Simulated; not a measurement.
**MgCl2**

```
Mg Cl
1.0
     1.79800    1.03808    5.86300
    -1.79800    1.03808    5.86300
     0.00000   -2.07615    5.86300
Mg Cl
1 2
Direct
  0.00000 0.00000 0.00000
  0.25000 0.25000 0.25000
  0.75000 0.75000 0.75000
```

Atoms are numbered in the order listed.

The cell is COD entry 9009129, as deposited and not checked against the literature; nothing was relaxed. Its inner coordinates are ideal values, not refined ones.

All numbers are computed: DFT, PBE, all-electron LAPW, scalar-relativistic; DFT, PBE, PAW with the program's default frozen-core files, scalar-relativistic.

For LAPW: a Γ-centred 8×8×8 k mesh, Fermi–Dirac smearing of 0.03 eV, basis error target 1 meV/atom, no spin polarisation. PAW takes a cutoff of 420 eV at this cell. The runs share mesh, smearing and spin set-up. Values come from LAPW unless marked.

```yaml
Band_gap: 5.39 eV, direct at Γ
Pressure_at_this_cell: 0.15 GPa
Largest_force: 0.0238 Ry/bohr on Cl2
Löwdin_charges_with_0.18_e_of_the_cell_spilling_out_of_the_atomic_basis_so_their_sizes_and_signs_hang_on_that_basis: Mg1 1.47, Cl2 -0.64 e
Volume_per_atom: 147.7 bohr³
```

Question: Bader charges (from the PAW run): what does the calculation give?

Answer: Mg1 +1.70, Cl2 -0.85 e.

Question: Give the computed value. Stress xx, yy, zz (compression positive).

Answer: 0.98, 0.98, -1.50 GPa.

Timing: of two timed runs behind this (inputs of 3 atoms), the shorter took 18 s of wall time and the longer 23 s, on one thread (processor not recorded). The program was a development build.
